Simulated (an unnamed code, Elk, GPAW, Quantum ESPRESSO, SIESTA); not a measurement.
**One calculation of BiTe, 5 ways**

```
Bi Te
1.0
     0.00000    3.23500    3.23500
     3.23500    0.00000    3.23500
     3.23500    3.23500    0.00000
Bi Te
1 1
Direct
  0.00000 0.00000 0.00000
  0.50000 0.50000 0.50000
```

Alike in all runs: task equation of state; functional LDA; k mesh 7 × 7 × 7; occupations fermi-dirac, width 0.05 eV; no spin polarisation; no spin-orbit coupling. LDA stands for any of its common fits.

```
                                                                                   program and potentials  plane-wave cutoff (eV)         notes  equilibrium volume (Å³/atom)  bulk modulus (GPa)
SIESTA, files PseudoDojo sr-lda-0.4.1-standard, DZP (energy shift 0.003 Ry; two zetas on semicore shells)                       -  atomic basis                         32.60                53.5
                                                                    Elk, all-electron APW+lo, large basis                       -             -                         32.14                56.0
                               GPAW, the program's PAW data sets (release 1.2.1) made for this functional                     600             -                         31.95                56.4
                                                       Quantum ESPRESSO, PseudoDojo 0.4.1 SR LDA standard                    1088             -                         32.13                56.4
                                                          unnamed, all-electron LAPW, scalar-relativistic                       -             -                         32.11                56.3
```

The equilibrium volume spans 31.95 (GPAW, the program's PAW data sets (release 1.2.1) made for this functional) to 32.60 Å³/atom (SIESTA, files PseudoDojo sr-lda-0.4.1-standard, DZP (energy shift 0.003 Ry; two zetas on semicore shells)), with all-electron results at 32.11 to 32.14. The bulk modulus spans 53.5 (SIESTA, files PseudoDojo sr-lda-0.4.1-standard, DZP (energy shift 0.003 Ry; two zetas on semicore shells)) to 56.4 GPa (GPAW, the program's PAW data sets (release 1.2.1) made for this functional), with all-electron results at 56.0 to 56.3. The bulk modulus of SIESTA, files PseudoDojo sr-lda-0.4.1-standard, DZP (energy shift 0.003 Ry; two zetas on semicore shells) lies far from the others; the cause wasn't traced. Rows in atomic bases carry the error of their basis and grid, which can be large.

The functional is the same throughout but for its coding, so the spread measures potentials, basis and numerics; runs on potential files found faulty are left out.

Wall time of the runs with 2 atoms in the input: LDA equation of state in the unnamed code, 53 s on one thread. They ran on Arm Neoverse V1 or Arm Neoverse V2. The hosts were shared with other jobs. The unnamed code was a development build. The version of Quantum ESPRESSO was 7.5.
